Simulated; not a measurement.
A 5-atom cell of CsGeCl3 (R3m) from a materials database, relaxed with r2SCAN. The symmetry is R3m (No. 160, trigonal); conventional cell a = 7.715 Å, c = 9.498 Å, 32.64 Å³ an atom. Cs has 12 Cl at 3.87–3.89 Å; Ge has 6 Cl at 2.37–3.10 Å; Cl has 2 Ge at 2.37–3.10 Å and 4 Cs at 3.87–3.89 Å.

The axes x, y and z are those of this cell:
```yaml
crystal:
  lattice:
    - [3.85765, 2.22722, 3.16607]
    - [-3.85765, 2.22722, 3.16607]
    - [0.00000, -4.45443, 3.16607]
  atoms:
    - { symbol: Cs, position: [0.99804, 0.99804, 0.99804] }
    - { symbol: Ge, position: [0.51499, 0.51499, 0.51499] }
    - { symbol: Cl, position: [0.49744, 0.49744, 0.94809] }
    - { symbol: Cl, position: [0.49744, 0.94809, 0.49744] }
    - { symbol: Cl, position: [0.94809, 0.49744, 0.49744] }
```

Unstrained: The PBE gap is direct at T: 2.129 eV. The r2SCAN gap is direct at T: 2.432 eV. The HSE06 gap is direct at T: 2.877 eV. Meshes: PBE 6×6×6, r2SCAN 6×6×6, HSE06 4×4×4. Strains are changes of length per length, and xy shears are angles. After each strain the atoms were relaxed again with r2SCAN within the symmetry that the strain leaves, so tilts or polar shifts that break it weren't tested; points keep the names that they have in the unstrained zone. No spin polarisation and no zero-point or thermal motion.

Q: Estimate what uniaxial +0.9 % along x, other directions held does to the gap.

A: PBE: the gap goes from 2.129 to 2.187 eV (+0.058 eV); least and direct gap lie within 0.04 eV, so its kind isn't settled. r2SCAN: the gap goes from 2.432 to 2.500 eV (+0.068 eV). HSE06: the gap goes from 2.877 to 2.948 eV (+0.071 eV). The r2SCAN energy rises by 0.3 meV an atom.

Q: For epitaxial -1.05 % in the xy plane, how far does the free direction move, and what happens to the gap?

A: The normal strain at zero normal stress is +1.28 %, 1.22 of the in-plane strain with the sign turned. PBE: the gap goes from 2.129 to 2.028 eV (-0.101 eV). r2SCAN: the gap goes from 2.432 to 2.324 eV (-0.108 eV). HSE06: the gap goes from 2.877 to 2.766 eV (-0.111 eV).

Q: Estimate what xy shear, engineering strain (angle) +5.4 % does to the gap.

A: PBE: the gap goes from 2.129 to 2.100 eV (-0.029 eV); least and direct gap lie within 0.04 eV, so its kind isn't settled. r2SCAN: the gap goes from 2.432 to 2.409 eV (-0.023 eV); least and direct gap lie within 0.04 eV, so its kind isn't settled. The r2SCAN energy rises by 2.1 meV an atom.

Spin-orbit coupling is left out.

The meshes of the hybrids are coarse, so their gaps aren't converged to the digits shown.

Wall time of the runs with 5 atoms in the input: PBE single point (4 runs), 8.1 to 34 s each; r2SCAN single point (4 runs), 16 to 55 s each; HSE06 single point (3 runs), 3.5 to 5.7 min each. They ran on 4 threads of AMD EPYC (Zen 3). Launch command: `dft run input.yaml --threads 4 --pin off --max-ram 4608MiB --backend cpu --events-out ev --progress --plain --runs-dir out`. The times give a sense of scale, and aren't a controlled comparison. The hosts were shared, so the times are rough. The program was a development build.
